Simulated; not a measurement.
A plane-wave DFT run (scalar-relativistic PAW potentials unless the input names others): input and command.

```yaml
crystal:
  lattice:
    - [5.84064971, 0.0, 0.0]
    - [0.0, 5.84064971, 0.0]
    - [0.0, 0.0, 5.84064971]
  atoms:
    - { symbol: Mg, position: [0.0, 0.0, 0.0] }
    - { symbol: Rh, position: [0.5, 0.5, 0.5] }
basis:
  ecutwfc: 420
kpoints:
  mp_grid: { grid: [14, 14, 14] }
hamiltonian:
  xc: pbe
scf:
  occupations: { method: gaussian, width: 0.1 }
  max_iter: 80
output:
  forces: true
  eigenvalues: true
  stress: true
```

```bash
dft run input.yaml --threads 1 --pin off --max-ram 2560MiB --backend cpu --events-out ev --progress --plain --runs-dir out
```

Abridged log:
```
Basis set: ecut = 420 eV, 3887 PW (Γ), exchange–correlation on 80×80×80 points (8 copies of the dense FFT grid, shifted against one another)
Bands: 18, of which v1, the nominal top of the filled ones, is band 14 counted from 1 (13 counted from 0)
Symmetry: 48 space group operations
k-points: 120 of 2744
SCF iter   1: F=—  HF=-8319.448031 eV  |F-HF|=—  |Δ(HF+E_count)|=         —  Δρ=6.65e-3  dr2=1.40e-1  ethr=1.77e-3  ⟨swp⟩=6.0  Hψ=12147  notcnv=0
SCF iter   2: F=—  HF=-8319.437985 eV  |F-HF|=—  |Δ(HF+E_count)|=   1.00e-2  Δρ=1.80e-3  dr2=1.02e-2  ethr=5.18e-4  ⟨swp⟩=2.9  Hψ=4184  notcnv=0
SCF iter   3: F=—  HF=-8319.440136 eV  |F-HF|=—  |Δ(HF+E_count)|=   2.15e-3  Δρ=2.03e-3  dr2=1.21e-2  ethr=3.78e-5  ⟨swp⟩=2.0  Hψ=4117  notcnv=0
SCF iter   4: F=—  HF=-8319.438976 eV  |F-HF|=—  |Δ(HF+E_count)|=   1.16e-3  Δρ=4.09e-4  dr2=1.40e-4  ethr=3.78e-5  ⟨swp⟩=2.1  Hψ=2725  notcnv=0
SCF iter   5: F=—  HF=-8319.438974 eV  |F-HF|=—  |Δ(HF+E_count)|=   2.13e-6  Δρ=2.55e-4  dr2=3.05e-5  ethr=5.20e-7  ⟨swp⟩=2.1  Hψ=2853  notcnv=0
SCF iter   6: F=—  HF=-8319.439016 eV  |F-HF|=—  |Δ(HF+E_count)|=   4.21e-5  Δρ=1.86e-5  dr2=1.08e-6  ethr=1.13e-7  ⟨swp⟩=1.0  Hψ=2161  notcnv=0
SCF iter   7: F=-8319.439018 eV  HF=-8319.439018 eV  |F-HF|=2.08e-8  |Δ(HF+E_count)|=   1.61e-6  Δρ=3.72e-6  dr2=4.05e-8  ethr=3.70e-10  ⟨swp⟩=3.8  Hψ=9590  notcnv=0
SCF 1 converged in 7 iterations: F = -8319.439018 eV  dr2 = 4.05e-8
SCF converged after 7 iterations
Free energy (F): -8319.439018 eV
Harris-Foulkes:  -8319.439018 eV  (|F-HF|=2.08e-8)
Internal energy: -8319.325294 eV  (E = F + TS)
E sigma→0 (E₀):  -8319.382156 eV
Entropy (-TS):   -0.113723 eV (-56.862 meV/atom)
Fermi energy:    -0.927962 eV
--- Forces (eV/Å), atoms counted from 1 ---
  atom   1  Mg     0.00000000     0.00000000     0.00000000
  atom   2  Rh     0.00000000     0.00000000     0.00000000
--- Stress (GPa, compression-positive) ---
       -1.133909       0.000000       0.000000
        0.000000      -1.133909       0.000000
        0.000000       0.000000      -1.133909
  P = ⅓ Tr σ = -1.1339 GPa (-11.339 kbar)
```

Task: The run was meant for a cell not far from equilibrium. What should be changed?

Result: The fault is a lattice typed in bohr (lattice vectors times 1.890). Setting it back cures it. The run converged all the same, with an energy at zero smearing 4.1 eV/atom above the reference's, pressure -1.13 GPa, largest force 0.000 eV/Å, no gap on the mesh, so convergence alone doesn't show that an input is right. A reference run of the cell with lattice vectors 3.0907 0.0000 0.0000; 0.0000 3.0907 0.0000; 0.0000 0.0000 3.0907 Å and the atoms in their places converged with pressure 3.75 GPa, largest force 0.000 eV/Å, no gap on the mesh.

Time and hardware: of two timed runs behind this (inputs of 2 atoms), the shorter took 2.5 s of wall time and the longer 17 s, on one thread (processor not recorded). Among them: PBE single point, 2.5 s. The program was a development build.
